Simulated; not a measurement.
Crystal: AlBW.

```
Al B W
1.0
     1.60080   -6.95295    0.00000
     1.60080    6.95295    0.00000
     0.00000    0.00000    3.10200
Al B W
2 2 2
Direct
  0.69731 0.30326 0.24143
  0.30022 0.70046 0.75080
  0.54296 0.46964 0.25695
  0.46237 0.53641 0.75409
  0.07641 0.89570 0.76144
  0.92074 0.09454 0.23528
```

The cell isn't the ideal one: all atoms moved at random, sigma 0.02 Å a component.

| Property | Result |
| --- | --- |
| Program | unnamed code |
| Task | relaxation of cell and atoms |
| Functional | PBE |
| Potentials or basis | built-in PAW |
| Cutoff | 420 eV (not typed: the program's choice for these potentials) |
| k mesh | 9 × 9 × 9 |
| Occupations | fermi-dirac, width 0.05 eV |
| Spin | no spin polarisation |

At the start: volume 11.51 Å³/atom.

How do energy, volume and symmetry change on relaxing?

It ends after 7 steps and the volume is 11.72 Å³/atom (+1.8 %); space group Cmcm (No. 63, to 0.05 Å).

Step by step:
| step | energy change (eV) | largest force (eV/Å) | volume (Å³) |
| --- | --- | --- | --- |
| 1 | 0.0000 | 1.4007 | 69.05 |
| 2 | -0.1114 | 0.5422 | 70.56 |
| 3 | -0.1366 | 0.1288 | 70.35 |
| 4 | -0.1434 | 0.0203 | 70.33 |
| 5 | -0.1434 | 0.0024 | 70.34 |
| 6 | -0.1435 | 0.0008 | 70.33 |
| 7 | -0.1445 | 0.0007 | 70.33 |

Final structure:
```
CELL_PARAMETERS angstrom
1.61084 -7.00132 0.00000
1.61081 7.00131 0.00000
0.00000 0.00000 3.11789
ATOMIC_POSITIONS crystal
Al 0.69984 0.30016 0.25000
Al 0.30016 0.69984 0.75000
B 0.53404 0.46595 0.25000
B 0.46596 0.53404 0.75000
W 0.09021 0.90979 0.75000
W 0.90979 0.09021 0.25000
```

Caveat: the plane-wave basis is chosen anew once the cell has moved, so the energies of steps on either side of that aren't comparable.

The PBE cell relaxation behind this (6 atoms in its input) took 5.1 min of wall time on 2 threads of Intel Xeon at 2.7 GHz, with a peak memory of 0.86 GiB. Launch command: `dft run input.yaml --threads 2 --pin off --max-ram 5632MiB --backend cpu --events-out ev --progress --plain --runs-dir out`. The host was shared with other jobs. The program was a development build.
